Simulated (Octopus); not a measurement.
Wanted: the native input for an Octopus 16.4 run.

* Task: single point
* Functional: PBEsol
* Potentials or basis: pseudodojo_pbesol (PseudoDojo 0.4, PBEsol)
* Grid spacing: 0.118 Å
* k mesh: 8 × 8 × 8
* Occupations: fermi-dirac, width 0.05 eV
* Spin: no spin polarisation
* Eigensolver: chebyshev_filter
* k-point symmetries used: yes
* ConvRelDens: 3e-07
* ExtraStates: 10
* DerivativesOrder: 8

The system is TiPt.

```
Pt Ti
1.0
     3.19200    0.00000    0.00000
     0.00000    3.19200    0.00000
     0.00000    0.00000    3.19200
Pt Ti
1 1
Direct
  0.00000 0.00000 0.00000
  0.50000 0.50000 0.50000
```

The input as run:

inp

```
CalculationMode = gs
UnitsOutput = eV_Angstrom
PeriodicDimensions = 3
ExperimentalFeatures = yes
PseudopotentialSet = pseudodojo_pbesol
%LatticeParameters
 1*angstrom | 1*angstrom | 1*angstrom
%
%LatticeVectors
 3.192 | 0 | 0
 0 | 3.192 | 0
 0 | 0 | 3.192
%
%ReducedCoordinates
 "Pt" | 0 | 0 | 0
 "Ti" | 0.5 | 0.5 | 0.5
%
%Spacing
 0.11822222*angstrom | 0.11822222*angstrom | 0.11822222*angstrom
%
DerivativesOrder = 8
%KPointsGrid
 8 | 8 | 8
%
KPointsUseSymmetries = yes
XCFunctional = gga_x_pbe_sol + gga_c_pbe_sol
SmearingFunction = fermi_dirac
Smearing = 0.05*eV
ExtraStates = 10
Eigensolver = chebyshev_filter
ConvRelDens = 3e-7
MaximumIter = 120
```

Potentials or basis: pseudodojo_pbesol (PseudoDojo 0.4, PBEsol).

Launch:

```console
$ OMP_NUM_THREADS=1 octopus > out.log
```

Results of the run:

| Quantity | Value |
| --- | --- |
| Band gap on the k mesh | none (metal or under the smearing width) |

Wall time 4.5 min on 1 thread of Arm Neoverse V2 (shared host), peak memory 0.89 GiB.
